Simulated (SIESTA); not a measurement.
Tl2S:

```
Tl S
1.0
     4.05000    0.00000    0.00000
    -2.02500    3.50740    0.00000
     0.00000    0.00000    6.06333
Tl S
2 1
Direct
  0.66667 0.33333 0.27420
  0.33333 0.66667 0.72580
  0.00000 0.00000 0.00000
```

The cell comes from a database or a generator and needn't be the stable form of this composition.

```yaml
Program: SIESTA 5.4.2
Task: relaxation of cell and atoms
Functional: PBE
Potentials_or_basis: PseudoDojo 0.4 stringent (PBE files)
Basis: DZP (energy shift 0.003 Ry; two zetas on semicore shells)
Grid_cutoff: 500 Ry
Energy_shift: 0.003 Ry
k_mesh: 6 × 6 × 4
Occupations: fermi-dirac, width 0.05 eV
Spin: no spin polarisation
```

At the start: pressure 1.0 GPa; volume 28.71 Å³/atom.

Where does the relaxation end?

Over 24 steps the energy falls by 153.6 meV/atom and the volume is 27.79 Å³/atom (-3.2 %); space group P-3m1 (No. 164, to 0.05 Å).

The path:
```csv
step,energy change (eV),largest force (eV/Å),pressure (GPa),volume (Å³)
1,0.0000,0.8202,0.96,86.13
2,-0.0971,0.4938,-0.38,86.58
3,-0.1484,0.0737,-1.74,87.23
4,-0.1489,0.0206,-1.68,87.18
5,-0.1969,0.1109,-1.33,85.61
6,-0.2346,0.2437,-0.80,84.03
7,-0.2568,0.4139,-0.07,82.44
8,-0.2585,0.6060,0.85,80.84
9,-0.2604,0.5050,0.35,81.69
10,-0.3037,0.2691,1.17,80.56
11,-0.3232,0.0443,2.06,79.41
12,-0.3235,0.1669,2.87,78.23
13,-0.3256,0.0874,2.58,78.69
14,-0.3722,0.1148,1.60,80.32
15,-0.4121,0.0758,0.64,81.90
16,-0.4417,0.0500,-0.23,83.43
17,-0.4536,0.0211,-0.89,84.89
18,-0.4534,0.0287,-0.85,84.77
19,-0.4602,0.0037,-0.13,83.63
20,-0.4603,0.0006,-0.29,83.84
21,-0.4578,0.0331,0.55,82.42
22,-0.4606,0.0064,-0.06,83.46
23,-0.4603,0.0297,0.18,83.10
24,-0.4607,0.0022,-0.01,83.36
```

Final structure:
```
CELL_PARAMETERS angstrom
4.46500 -0.00129 0.00069
-2.23362 3.86616 -0.00069
0.00104 -0.00060 4.82970
ATOMIC_POSITIONS crystal
Tl 0.66672 0.33328 0.29630
Tl 0.33328 0.66672 0.70370
S 0.00000 0.00000 0.00000
```

Caveat: short orbitals over semicore shells can move pressures by several GPa; the basis of atomic orbitals isn't converged, which shifts pressures, moduli and gaps.

The PBE cell relaxation behind this (3 atoms in its input) took 17 min on one thread of Arm Neoverse V2. Launch command: `siesta < Tl2S.fdf > Tl2S.out 2>&1`. The host was shared, so the time is rough.
